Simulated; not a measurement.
**GaN: energy along a strain**

GaN, Fm-3m, a = 4.270 Å (as given, not relaxed at this level: -0.3 GPa). This isn't the usual stable structure of the compound. The program: PBE, PAW, 420 eV, Γ-centred 14×14×14 mesh on 2 atoms, Gaussian smearing 0.05 eV; no spin polarisation. Cell vectors (Å): 0.000 2.135 2.135; 2.135 0.000 2.135; 2.135 2.135 0.000. The cell is strained by x per cent times the pattern (0 0 0 1 0 0) in the order xx yy zz yz xz xy (engineering shears), with fractional coordinates held. y is the free energy over the start, V0 = 9.735 Å³/atom. Symmetry makes y even in x.

```
x (%) y (meV/atom)
-6.00             ?
-3.00          5.59
 0.00          0.00
 1.50          1.40
 3.75          8.75
 4.50         12.61
 5.25         17.15
```

Q: Fit y = c2 x² + c4 x⁴ to the other rows, get the stiffness along the pattern, and predict the missing energy.

A: Least squares on the rows shown. y = 0.62198 x² + 1.4389×10⁻⁵ x⁴. The clamped-ion stiffness p·C·p = 2 × 6.220 eV × 160.2 / 9.735 Å³ = 205 GPa, which is C44 in these axes (second derivative at the start, which stands under stress). At x = -6.00 the fit asked for gives 22.41 meV/atom. The run gave 22.41 meV/atom, the same to the digits shown. Note that the gap is closed there and open in the run one row down.

Cost: 7 of the runs behind this (PBE single point; inputs of 2 atoms) needed 2.2 to 8.4 s of wall time each (median 6.8 s), on one thread (processor not recorded). The program was a development build.
